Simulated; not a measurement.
# CdPdF6 (R-3): one cell under locks on the spin (series 3), part 3 of 3

Task: run CdPdF6 (R-3) at one cell with the spin set up in several ways. Cell and atoms stay fixed.

DFT PBEsol+U (U_eff = 4 eV on Pd d), plane waves, PAW. Earlier steps stand in the parts before.

## 4. Total moment locked, 3.60 μB per cell

input.yaml reads:

```yaml
crystal:
  lattice:
    - [2.54000032, 1.46646987, 4.79667022]
    - [-2.54000032, 1.46646987, 4.79667022]
    - [0.0, -2.93293974, 4.79667022]
  atoms:
    - { symbol: Cd, position: [0.5, 0.5, 0.5] }
    - { symbol: Pd, position: [0.0, 0.0, 0.0], spin: 3.6 }
    - { symbol: F, position: [0.083, 0.416, 0.75] }
    - { symbol: F, position: [0.416, 0.75, 0.083] }
    - { symbol: F, position: [0.75, 0.083, 0.416] }
    - { symbol: F, position: [0.917, 0.584, 0.25] }
    - { symbol: F, position: [0.584, 0.25, 0.917] }
    - { symbol: F, position: [0.25, 0.917, 0.584] }
basis:
  ecutwfc: 420
  ecutrho_ratio: 4
kpoints:
  mp_grid: { grid: [5, 5, 5] }
hamiltonian:
  xc: pbesol
  hubbard:
    sites:
      - { site: 1, l: d, u_eff: 4.0, starting_ns: [{ spin: up, occupation_matrix: s1up }, { spin: down, occupation_matrix: s1down }] }
    occupation_matrices:
      s1up:
        matrix:
          - [0.97, 0.0, 0.0, 0.0, 0.0]
          - [0.0, 0.97, 0.0, 0.0, 0.0]
          - [0.0, 0.0, 0.97, 0.0, 0.0]
          - [0.0, 0.0, 0.0, 0.97, 0.0]
          - [0.0, 0.0, 0.0, 0.0, 0.97]
      s1down:
        matrix:
          - [0.02, 0.0, 0.0, 0.0, 0.0]
          - [0.0, 0.02008, 0.00493, -5.0e-05, -0.00698]
          - [0.0, 0.00493, 0.33611, -0.00329, -0.4476]
          - [0.0, -5.0e-05, -0.00329, 0.02003, 0.00465]
          - [0.0, -0.00698, -0.4476, 0.00465, 0.65378]
    ns_hold: { iters: 8 }
scf:
  occupations: { method: gaussian, width: 0.05 }
  lower_state_search: "off"
  max_iter: 150
output:
  forces: true
  stress: true
  eigenvalues: true
  populations: true
  hubbard: { sites: [{ site: 1, l: d }] }
magnetization:
  spin_polarized: true
  initial_magnetization: 3.6
  spin_locking: { lock_magnetization: hard }
```

The typed matrices put 0.97 on the chosen orbitals and 0.02 on the others, and are held for 8 cycles. The lock stays on to the end, so the result is a constrained state.

Launch:

```
> dft run input.yaml --threads 4 --pin off --max-ram 6144MiB --backend cpu --events-out ev --progress --plain --runs-dir out
```

Output:

```text
Warning: crystal.symmetry: narrowed to the stabiliser of the occupation matrices — unitary ops 6 → 2; lowered by the specified shell (site 1, l: d); largest admitted image defect 4.4e-16, smallest excluded 4.7e-1 — at a splitting's scale: the group the occupation matrices' own texture admits
Warning: output.stress: scf.convergence.dr2_threshold = 1e-7 eV (the SCF's general default) is looser than the 8e-10 eV advised for a printed stress (1e-10 eV for each atom of the cell: 8). What an SCF threshold leaves in a stress goes as its square root, and in the free energy as the threshold itself, and one threshold admits the most on a small cell: of the crystals measured, under no hybrid functional and no lock of the moments, on runs that ended without the residual-converged pass, on stresses that held no estimate of that error, the worst erred by over 100 MPa in a component at 1e-7 eV an atom and by under 5 at 1e-10. Set scf.convergence.dr2_threshold to 8e-10 eV or tighter. The threshold is an SCF's pass mark: one that does not reach it within its budget of iterations ends unconverged, or closes short of it on a stop that the run arms, and scf.convergence.dr2_threshold's page says what that costs each kind of run
Warning: RAYON_NUM_THREADS=4 ignored (pool sized by the plan → 4); use --threads N
Cd: projections on atomic orbitals take those of the free atom [Ar 3d10] 4s2 4p6 4d10 5s2, of charge +0.00 (hamiltonian.pseudopotentials.projection_atoms); the dataset's partial waves leave at most 1.3e-5 of an orbital's norm unspanned inside its sphere
Pd: projections on atomic orbitals take those of the free atom [Ar 3d10] 4s2 4p6 4d10, of charge +0.00 (hamiltonian.pseudopotentials.projection_atoms); the dataset's partial waves leave at most 1.0e-5 of an orbital's norm unspanned inside its sphere
F: projections on atomic orbitals take those of the free atom [He] 2s2 2p5, of charge +0.00 (hamiltonian.pseudopotentials.projection_atoms); the dataset's partial waves leave at most 1.6e-8 of an orbital's norm unspanned inside its sphere
Engine: dft, aarch64-unknown-linux-gnu
Pseudopotentials: kind: paw
Pseudopotential: Cd, paw, valence charge 20, recommended cutoff 420 eV (normal), Cd.paw
Pseudopotential: Pd, paw, valence charge 18, recommended cutoff 420 eV (normal), Pd.paw
Pseudopotential: F, paw, valence charge 7, recommended cutoff 420 eV (normal), F.paw
Functional definition: PBEsol
  exchange = pbesol_x
  correlation = pbesol_c
Crystal: 8 atoms, lattice volume = 107.201 Å³
Basis set: ecut = 420 eV, 2123 PW (Γ), exchange–correlation on 80×80×80 points (8 copies of the dense FFT grid, shifted against one another)
Bands: 51, of which v1, the nominal top of the filled ones, is band 40 counted from 1 (39 counted from 0)
Symmetry: 2 space group operations
k-points: 63 of 125
Non-local potential: Cd, projectors of the file, l = 0: 3, l = 1: 2, l = 2: 2, l = 3: 1
Non-local potential: Pd, projectors of the file, l = 0: 2, l = 1: 2, l = 2: 2, l = 3: 1
Non-local potential: F, projectors of the file, l = 0: 2, l = 1: 2, l = 2: 1
PAW form: soft (Blöchl's): semilocal exchange-correlation on the pseudo side does not see the compensation charge
PAW frozen core: Cd, regenerated for the run's functional, and the local potential with it (the file was generated under x = pbe(κ = 0.804, μ = 0.2195149727645171), c = pbe(β = 0.06672455060314922))
PAW frozen core: Pd, regenerated for the run's functional, and the local potential with it (the file was generated under x = pbe(κ = 0.804, μ = 0.2195149727645171), c = pbe(β = 0.06672455060314922))
PAW frozen core: F, regenerated for the run's functional, and the local potential with it (the file was generated under x = pbe(κ = 0.804, μ = 0.2195149727645171), c = pbe(β = 0.06672455060314922))
PAW one-centre angular grid: Cd, 590 points (default); XC on 64 Gauss nodes
PAW one-centre angular grid: Pd, 590 points (default); XC on 64 Gauss nodes
PAW one-centre angular grid: F, 110 points (default); XC on 64 Gauss nodes
Initial density: superposition of atomic densities (chi_scale 0.1, normalization cell, long waves kept (reshape's long-wave potential 0.08 eV rms))
Starting moments: Σ|m| = 3.6 μB on 1 of 8 sites
Initial wavefunctions: pseudopotential atomic-orbital guess
Functional: x = pbesol(κ = 0.804, μ = 0.12345679012345678), c = pbesol(β = 0.046)
SCF iter   1: F=—  HF=-19893.078486 eV  |F-HF|=—  |Δ(HF+E_count)|=         —  Δρ=8.71e-2 (↑8.04e-2 ↓8.71e-2)  dr2=3.38e1  dr2_m=8.46e-1  M=3.600 μB ∫|m|=3.600 μB  β_m=0.30  ethr=3.10e-3  ⟨swp⟩=6.1  Hψ=25050  notcnv=0  defer=19
preconditioner: auto → Kerker (q_TF=auto, 2.598 Å⁻¹)  [metal: Δε(μ)=0.004 eV  Ē_g=16.634 eV  σ=0.050 eV  W_gap=0.04  n_scr=26 (ndim 8)  ℏωp=28.7 eV  f_vac=0.141  D(μ)=6.99/eV (n_scr^D=70)]
spin=Collinear: Kerker preconditioning applied to the charge; magnetization (m = ρ↑ − ρ↓) channel mixes plain (no charge-response kernel on spin).
SCF iter   2: F=—  HF=-19887.317751 eV  |F-HF|=—  |Δ(HF+E_count)|=    5.76e0  Δρ=5.63e-2 (↑5.11e-2 ↓5.63e-2)  dr2=1.69e1  dr2_m=5.02e-1  M=3.600 μB ∫|m|=3.601 μB  β_m=0.57  ethr=3.10e-3  ⟨swp⟩=3.0  Hψ=13757  notcnv=0  defer=608
SCF iter   3: F=—  HF=-19882.591423 eV  |F-HF|=—  |Δ(HF+E_count)|=    4.73e0  Δρ=4.61e-2 (↑1.43e-2 ↓4.61e-2)  dr2=2.22e0  dr2_m=6.24e-1  M=3.600 μB ∫|m|=3.605 μB  β_m=0.72  ethr=3.10e-3  ⟨swp⟩=3.9  Hψ=13977  notcnv=0  defer=611
SCF iter   4: F=—  HF=-19882.491898 eV  |F-HF|=—  |Δ(HF+E_count)|=   9.95e-2  Δρ=2.39e-2 (↑1.34e-2 ↓2.39e-2)  dr2=2.09e0  dr2_m=5.17e-2  M=3.600 μB ∫|m|=3.627 μB  β_m=0.62  ethr=2.77e-3  ⟨swp⟩=2.8  Hψ=12744  notcnv=0  defer=623
SCF iter   5: F=—  HF=-19882.169446 eV  |F-HF|=—  |Δ(HF+E_count)|=   3.22e-1  Δρ=3.94e-3 (↑3.17e-3 ↓3.94e-3)  dr2=6.15e-2  dr2_m=2.34e-3  M=3.600 μB ∫|m|=3.629 μB  β_m=0.81  ethr=2.61e-3  ⟨swp⟩=2.1  Hψ=7569  notcnv=0  defer=615
SCF iter   6: F=—  HF=-19882.162043 eV  |F-HF|=—  |Δ(HF+E_count)|=   7.40e-3  Δρ=1.54e-3 (↑1.14e-3 ↓1.54e-3)  dr2=1.21e-2  dr2_m=1.80e-4  M=3.600 μB ∫|m|=3.631 μB  β_m=0.91  ethr=7.69e-5  ⟨swp⟩=2.8  Hψ=10476  notcnv=0  defer=601
SCF iter   7: F=—  HF=-19882.162180 eV  |F-HF|=—  |Δ(HF+E_count)|=   1.36e-4  Δρ=1.47e-3 (↑5.88e-4 ↓1.47e-3)  dr2=4.54e-3  dr2_m=3.53e-4  M=3.600 μB ∫|m|=3.633 μB  β_m=0.95  ethr=1.52e-5  ⟨swp⟩=2.9  Hψ=11894  notcnv=0  defer=601
SCF iter   8: F=—  HF=-19882.162730 eV  |F-HF|=—  |Δ(HF+E_count)|=   5.51e-4  Δρ=1.33e-3 (↑8.10e-4 ↓1.33e-3)  dr2=3.59e-3  dr2_m=1.59e-4  M=3.600 μB ∫|m|=3.632 μB  β_m=0.72  ethr=5.67e-6  ⟨swp⟩=2.0  Hψ=8940  notcnv=0  defer=601
SCF iter   9: F=—  HF=-19882.162446 eV  |F-HF|=—  |Δ(HF+E_count)|=   2.84e-4  Δρ=5.30e-4 (↑1.88e-4 ↓5.30e-4)  dr2=6.44e-4  dr2_m=4.95e-5  M=3.600 μB ∫|m|=3.631 μB  β_m=0.72  ethr=4.49e-6  ⟨swp⟩=2.3  Hψ=8217  notcnv=0  defer=601
Mixer restart at iter 9: flushing history
[... 24 lines left out ...]
SCF iter  34: F=—  HF=-19884.235992 eV  |F-HF|=—  |Δ(HF+E_count)|=   1.47e-6  Δρ=1.83e-5 (↑3.77e-6 ↓1.83e-5)  dr2=2.24e-7  dr2_m=9.03e-8  M=3.600 μB ∫|m|=3.652 μB  β_m=0.08  ethr=2.21e-10  ⟨swp⟩=2.6  Hψ=11812  notcnv=0  defer=655
iter 35 did not close the SCF: its close was put off for a magnetic moment that had not settled (scf_convergence_deferred on its scf_iter line)
SCF iter  35: F=-19884.235992 eV  HF=-19884.235992 eV  |F-HF|=7.29e-8  |Δ(HF+E_count)|=   5.62e-7  Δρ=1.41e-5 (↑4.07e-6 ↓1.41e-5)  dr2=7.59e-8  dr2_m=5.63e-8  M=3.600 μB ∫|m|=3.652 μB  β_m=0.16  ethr=1.25e-10  ⟨swp⟩=9.6  Hψ=30500  notcnv=0
iter 36 did not close the SCF: its close was put off for a magnetic moment that had not settled (scf_convergence_deferred on its scf_iter line)
SCF iter  36: F=-19884.235993 eV  HF=-19884.235993 eV  |F-HF|=6.25e-8  |Δ(HF+E_count)|=   1.17e-6  Δρ=1.25e-5 (↑3.67e-6 ↓1.25e-5)  dr2=6.37e-8  dr2_m=4.27e-8  M=3.600 μB ∫|m|=3.652 μB  β_m=0.23  ethr=9.49e-11  ⟨swp⟩=2.6  Hψ=24173  notcnv=0
iter 37 did not close the SCF: its close was put off for a magnetic moment that had not settled (scf_convergence_deferred on its scf_iter line)
SCF iter  37: F=-19884.235995 eV  HF=-19884.235995 eV  |F-HF|=3.24e-8  |Δ(HF+E_count)|=   1.65e-6  Δρ=9.93e-6 (↑2.90e-6 ↓9.93e-6)  dr2=5.25e-8  dr2_m=2.61e-8  M=3.600 μB ∫|m|=3.652 μB  β_m=0.53  ethr=7.96e-11  ⟨swp⟩=3.5  Hψ=27461  notcnv=0
iter 38 did not close the SCF: its close was put off for a magnetic moment that had not settled (scf_convergence_deferred on its scf_iter line)
SCF iter  38: F=-19884.235997 eV  HF=-19884.235997 eV  |F-HF|=8.87e-9  |Δ(HF+E_count)|=   2.09e-6  Δρ=9.71e-6 (↑1.94e-6 ↓9.71e-6)  dr2=7.29e-8  dr2_m=2.25e-8  M=3.600 μB ∫|m|=3.652 μB  β_m=0.80  ethr=6.57e-11  ⟨swp⟩=4.0  Hψ=29889  notcnv=0
SCF iter  39: F=-19884.235997 eV  HF=-19884.235997 eV  |F-HF|=2.59e-9  |Δ(HF+E_count)|=   6.20e-8  Δρ=6.29e-6 (↑1.47e-6 ↓6.29e-6)  dr2=3.50e-8  dr2_m=8.55e-9  M=3.600 μB ∫|m|=3.652 μB  ethr=6.57e-11  ⟨swp⟩=2.0  Hψ=20857  notcnv=0
WARN: hamiltonian.hubbard: on 1 of 2 specified blocks the occupation matrix of this SCF's result fails the test of the specified filling. At site 1 ↓ (sites count from 0 in the list of atoms of the cell that this SCF solves) the least filled combination of the orbitals specified full has occupation 0.944, and the fullest combination of the orbitals specified empty has occupation 0.948; the filling counts as kept where the first is at least 0.75 and exceeds the second by more than 0.25. The state of this SCF's result may not hold the specified filling, though these bounds can also misjudge a state that does. This warning does not say which state is lower in energy, or whether the specified filling is a self-consistent state at all; see hamiltonian.hubbard.sites[].starting_ns, Limitations, and scf.initial_density.shell_occupations in the input reference
SCF 1 converged in 39 iterations: F = -19884.235997 eV  dr2 = 3.50e-8
SCF converged after 39 iterations
Stability checked in part: among states of this total moment the steps that led to this state did not find it unstable. No probe was made; neither looks for a lower state of another moment (fixed_total_moment; see scf.lower_state_search)
Magnetization: 3.6000 μB (41.8000 up, 38.2000 down)
Absolute magnetization: 3.6516 μB (∫|ρ↑−ρ↓|, with the PAW one-centre terms)
Spin contamination: 0.0180 ħ² per cell (⟨S²⟩ above its minimum at these occupations)
Per-site moments (μB) at R_I (Å): [(0.15742301439849377, 0.8573431799498556), (1.6458513299794737, 0.8542005961103355), (0.2557705540240074, 0.8542005961103359), (0.2559756817869442, 0.8542005961103357), (0.255982951517804, 0.8542005961103359), (0.25577055402400745, 0.8542005961103357), (0.25597568178694413, 0.8542005961103355), (0.2559829515178038, 0.8542005961103355)]
Free energy (F): -19884.235997 eV
Harris-Foulkes:  -19884.235997 eV  (|F-HF|=2.59e-9)
Internal energy: -19884.222855 eV  (E = F + TS)
E sigma→0 (E₀):  -19884.229426 eV
Entropy (-TS):   -0.013143 eV (-1.643 meV/atom)
Fermi energy:    4.085682 (↑ 4.463109, ↓ 3.708254) eV
--- Per-component energies (eV) ---
  E_band       = -1133.630164
  E_kinetic    = 2234.110049
  E_local      = -10008.461255  (includes V_loc(G=0)·N_el)
  E_nonlocal   = 704.702636
  E_hartree    = 4117.222620
  E_xc         = -805.567506
  E_vxc        = -1028.238744  (∫ρ·V_xc dr)
  E_hubbard    = 1.881430  (on-site DFT+U / exact-exchange correction)
  E_vhub       = -12.330392  (the Hubbard potential's part of the band-sum identity)
  E_paw        = -8857.229687  (= ΣΔE_a)
  E_vpaw       = -1257.869486  (= ΣTr[D̂ρ^β])
  E_aug_tail   = 0.012270  (compensation charges beyond the density's cutoff)
  E_ewald      = -7271.792552
  E_core_change = 0.899140  (= ΣΔE_core)
  E_smearing   = -0.013143  (= −TS)
  E_closure    = 0.000000  (closes the sum)
  Σ components = -19884.235997   (vs F -19884.235997, Δ=0.00e0)
--- Specified on-site occupations, and those of the state reported ---
  electrons in the specified blocks: 5.9000 specified, 8.0466 found
  site 1 (l=d) ↓: largest change of an orbital's occupation 0.9277; electrons 1.0500 specified, 3.1617 found; spectral distance 1.1610
  site 1 (l=d) ↑: largest change of an orbital's occupation 0.0191; electrons 4.8500 specified, 4.8849 found; spectral distance 0.0345
--- Forces (eV/Å), atoms counted from 1 ---
  atom   1  Cd     0.00000000     0.00000000     0.00000000
  atom   2  Pd     0.00000000     0.00000000     0.00000000
  atom   3  F     -0.18114370    -0.76056988    -0.56627408
  atom   4  F     -0.56840799     0.53744734    -0.56651027
  atom   5  F      0.74936415     0.22319411    -0.56618508
  atom   6  F      0.18114370     0.76056988     0.56627408
  atom   7  F      0.56840799    -0.53744734     0.56651027
  atom   8  F     -0.74936415    -0.22319411     0.56618508
  max |Σ_I F_I| component: 1.11e-16 eV/Å
--- Stress (GPa, compression-positive) ---
        3.600611      -0.000113      -0.000774
       -0.000118       3.602045      -0.001092
       -0.000773      -0.001092       4.397305
  P = ⅓ Tr σ = 3.8667 GPa (38.667 kbar)
--- Band table (eV; the first three rows and the last of 126) ---
  k-point 0 ↑: bands = ["-95.3528", "-81.4279", "-56.4810", "-56.4809", "-56.4684", "-47.5375", "-46.8887", "-46.8873", "-17.6568", "-17.2428", "-17.2424", "-17.0828", "-16.9830", "-16.9825", "-3.2504", "-3.2500", "-2.2232", "-2.0998", "-2.0997", "-1.2157", "-1.0773", "-0.8636", "-0.8633", "-0.4133", "-0.4131", "-0.0173", "-0.0170", "0.4930", "1.0743", "1.4197", "2.0185", "2.0187", "2.2437", "2.2647", "2.2652", "2.3725", "2.4230", "2.4235", "3.1852", "3.1854", "4.6173", "4.6178", "9.0102", "14.8197", "15.0744", "16.7069", "16.7071", "17.7976", "18.1791", "18.3874", "18.4309"]
  k-point 1 ↑: bands = ["-95.3528", "-81.4279", "-56.4811", "-56.4810", "-56.4685", "-47.5375", "-46.8887", "-46.8873", "-17.5912", "-17.2475", "-17.2289", "-17.0854", "-17.0337", "-17.0148", "-3.1060", "-3.0980", "-2.1104", "-2.0583", "-2.0185", "-1.3302", "-1.2746", "-1.2151", "-1.0477", "-0.8359", "-0.7473", "-0.0818", "0.7665", "0.9882", "1.2978", "1.5924", "1.8789", "2.0295", "2.0423", "2.1454", "2.2395", "2.3433", "2.5034", "2.5894", "3.0728", "3.1889", "4.4225", "4.4397", "9.5881", "14.2324", "15.2823", "16.3455", "16.4971", "17.3097", "17.4942", "17.9148", "18.3288"]
  k-point 2 ↑: bands = ["-95.3528", "-81.4280", "-56.4811", "-56.4810", "-56.4686", "-47.5375", "-46.8887", "-46.8873", "-17.4279", "-17.2706", "-17.2020", "-17.1549", "-17.0894", "-17.0753", "-2.7119", "-2.7024", "-2.1512", "-2.0331", "-1.8399", "-1.7837", "-1.7253", "-1.4571", "-1.2557", "-0.9544", "-0.8569", "-0.3963", "1.2360", "1.5136", "1.6862", "1.7992", "1.8584", "1.9574", "2.0218", "2.0449", "2.1840", "2.3138", "2.5759", "2.7769", "2.9976", "3.2193", "3.9368", "4.0861", "10.9457", "12.7415", "15.8140", "15.8874", "16.0694", "16.5857", "17.3445", "17.5824", "18.8969"]
  k-point 62 ↓: bands = ["-95.2013", "-79.8806", "-56.3321", "-56.3320", "-56.3196", "-45.7242", "-45.4337", "-45.4330", "-16.8960", "-16.8111", "-16.6804", "-16.6384", "-16.6143", "-16.5904", "-2.4004", "-2.3210", "-1.7181", "-1.5878", "-1.5615", "-0.9454", "-0.4966", "-0.2405", "0.0674", "0.1631", "0.3626", "0.9568", "1.5634", "1.8271", "1.9849", "2.1618", "2.2901", "2.4246", "2.4616", "2.5885", "2.6974", "2.9277", "3.2412", "3.5164", "3.7334", "4.1252", "6.1834", "6.2700", "11.8162", "12.8855", "14.8492", "15.8355", "16.1352", "17.6942", "17.9625", "18.4046", "19.0930"]
Occupation matrices written to <dir>
--- Löwdin populations: 8 sites ---
  site symbol       q [e]    m [muB]
     0     Cd     18.2563     0.1363
     1     Pd     16.0460     1.7204
     2      F      7.5460     0.2853
     3      F      7.5459     0.2856
     4      F      7.5460     0.2856
     5      F      7.5460     0.2853
     6      F      7.5459     0.2856
     7      F      7.5460     0.2856
  spilling = 0.005274 (of n_electrons = 80.000000)
--- Occupation matrices: 1 shell (run DFT+U table (all-electron-ortho-atomic); ε = 9.23e-3) ---
  Pd1 d_4D: site group C3i (-3)
  Pd1 d_4D up     Tr n = 4.8849  λ = 0.960 0.960 0.986 0.989 0.989  [2× yz 0.30 (Eg 0.98) Eg(1.00) | 3× z2 0.33 (T2g 0.99) Eg(0.67)]
  Pd1 d_4D dn     Tr n = 3.1617  λ = 0.405 0.405 0.457 0.948 0.948  [2× yz 0.31 (Eg 0.99) Eg(1.00) | z2 1.00 (T2g 1.00) Ag(1.00) | 2× xy 0.31 (T2g 0.99) Eg(1.00)]
  specified occupation → Pd1 d_4D up: matrix, ‖Δ‖_F = 0.0345, Tr Δ = -0.0349, displaced = 0.0371, d_λ = 0.0345; orbital distance = 0.0000
  specified occupation → Pd1 d_4D dn: matrix, ‖Δ‖_F = 1.1644, Tr Δ = -2.1117, displaced = 1.0875, d_λ = 1.1610; orbital distance = 0.7124
  Tr n, λ and their labels are of the run-group-symmetrised matrices; stabiliser: 6 of 12 elements of G0×{1,Θ} (closed), max defect 1.4e-3 at τ = 2.0e-3
```

It took 47 s on 4 threads of Arm Neoverse V1, shared host; peak memory 0.91 GiB.

It ends with no gap, pressure 3.9 GPa, moments in spheres Cd 0.16; Pd 1.65; F 0.26 μB, largest force component 0.76 eV/Å, 2 symmetry operations imposed. The program reports that the typed filling wasn't kept.

The shells' filling, with natural orbitals sorted by occupation:

```csv
shell,channel,electrons,over 0.8,0.2 to 0.8,under 0.2
Pd 4d (atom 2),up,4.88,5,0,0
Pd 4d (atom 2),down,3.16,2,3,0
```

## 5. All runs side by side

The summary covers parts 1 to 3.

Energies count from the lowest free state and have the smearing extrapolated to zero; for held moments they are taken at the target, with the constraint's term.

| start | energy (meV/atom) | gap (eV) | pressure (GPa) | largest moment (μB) | SCF cycles | time |
| --- | --- | --- | --- | --- | --- | --- |
| total moment held at first, then free, 2.00 μB per cell | 0.0 | 1.15 | -3.2 | 0.00 | 28 | 12 s |
| ferromagnetic start, free, natural orbitals of the symmetric run filled by rank (earlier series) | 0.0 | 1.15 | -3.2 | 0.00 | 30 | 41 s |
| total moment locked, 3.60 μB per cell [held] | 232.5 | metal | 3.9 | 1.65 | 39 | 47 s |
| site moments held (series factor 0.95; the input gives the size) [held] | 1772.7 | 0.40 | 1.9 | 3.79 | 115 | 2.1 min |

The 2 free runs end within about 1 meV/atom of each other. The cheapest of the held states, «total moment locked, 3.60 μB per cell», lies +233 meV/atom from the lowest free state; part of that can come from another filling of the orbitals. The lowest state found need not be the ground state, and the geometry wasn't relaxed for any of them.
